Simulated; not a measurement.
LaHg: all-electron results

```
La Hg
1.0
     3.89794    0.00000    0.00000
     0.00000    3.89794    0.00000
     0.00000    0.00000    3.89794
La Hg
1 1
Cartesian
  1.9490 1.9490 1.9490
  0.0000 0.0000 0.0000
```

Atoms are numbered in the order listed.

The cell is the one relaxed in the Materials Project (mp-734), not relaxed further here; entries there can be hypothetical.

Spin–orbit coupling is left out, though it moves levels of the heavy atoms by tenths of an eV or more.

All numbers are computed: DFT, PBE, all-electron LAPW, scalar-relativistic; DFT, PBE, PAW with the program's default frozen-core files, scalar-relativistic.

For LAPW: a Γ-centred 9×9×9 k mesh, Fermi–Dirac smearing of 0.05 eV, basis error target 1 meV/atom, no spin polarisation. PAW takes a cutoff of 420 eV at this cell. The runs share mesh, smearing and spin set-up. Values come from LAPW unless marked.

| Property | Result |
| --- | --- |
| Pressure at this cell | 0.84 GPa |
| Density of states at the Fermi level (0.2 eV bin) | 3.48 states/eV per cell |
| Volume per atom | 29.61 Å³ |

(1) Give the computed value. Bader charges (from the PAW run).

(2) Give the computed value. Band gap.

(3) Predict this quantity. Löwdin charges (with 0.31 e of the cell spilling out of the atomic basis, so their sizes and signs hang on that basis).

Answers

(1) La1 +1.20, Hg2 -1.20 e.

(2) none: with an odd electron count and no spin polarisation the bands can't all be full, a metal in this set-up (spin order or a larger cell could open a gap).

(3) La1 -0.55, Hg2 0.86 e.

Run times: of two timed runs behind this (inputs of 2 atoms), the shorter needed 12 s of wall time and the longer 24 s, on one thread of Arm Neoverse V2. Launch command: `dft run input.yaml --threads 1 --pin off --max-ram 2048MiB --backend cpu --events-out ev --progress --plain --runs-dir out`. The hosts were shared with other jobs. The program was a development build.
